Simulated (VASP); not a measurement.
Here is a VASP 6.6.1 calculation.

File INCAR:

```
ALGO     = Normal         # electronic algorithm
EDIFF    = 1E-7           # SCF threshold, eV
ENCUT    = 520            # plane-wave cutoff, eV
GGA      = PE             # functional
ISIF     = 2              # what is computed and relaxed
ISMEAR   = -1             # smearing method
ISPIN    = 2              # spin polarisation
LASPH    = T              # aspherical terms in the spheres
LCHARG   = T              # write CHGCAR
LELF     = T              # ELF
LMAXMIX  = 6              # l up to which the mixer works
LORBIT   = 11             # projections on sites
LREAL    = F              # projectors in reciprocal space
LVHAR    = T            
LWAVE    = F              # write WAVECAR
MAGMOM   = 2 0            # initial moments
NBANDS   = 20             # bands
NELM     = 120            # most SCF steps
PREC     = Accurate       # precision mode
SIGMA    = 0.05           # smearing width, eV
```

The input KPOINTS:

```
k-points
0
Gamma
  8 8 8
```

The input POSCAR:

```
PrS
1.0
    0.0000000000      2.8666000000      2.8666000000
    2.8666000000      0.0000000000      2.8666000000
    2.8666000000      2.8666000000      0.0000000000
Pr S
1 1
Direct
   -0.0220170000     -0.0077770000      0.0121740000
    0.4958820000      0.4943610000      0.5082710000
```

Potentials or basis: VASP PAW PBE potentials, release 64 (Pr, S).

Launch:

```console
$ cat potpaw_PBE.64/Pr/POTCAR potpaw_PBE.64/S/POTCAR > POTCAR
$ mpirun -np 1 vasp_std > vasp.out
```

Task: Predict the band gap on the k mesh.

Result: None (metal or under the smearing width).

Task: Predict the net moment.

Result: 2.53 μB per cell.

Task: Estimate the pressure.

Result: 2.0 GPa.

Task: What does it give for the site moments?

Result: Pr +2.15; S -0.05 μB.

Forces on the atoms (eV/Å):
```
Pr  -0.033  0.263  0.379
S    0.033 -0.263 -0.379
```

Caveat: the magnetic or orbital state may not be the lowest; spin-orbit coupling is left out, which moves the levels of the heavy elements; without U or exact exchange the f levels are misplaced, which can close gaps and shift moments and volumes. The state reached can hang on the start; a lower one may exist.

The PBE single point behind this (2 atoms in its input) needed 16 min of wall time on one MPI rank of AMD EPYC 9R45 (Zen 5). The host was shared with other jobs.
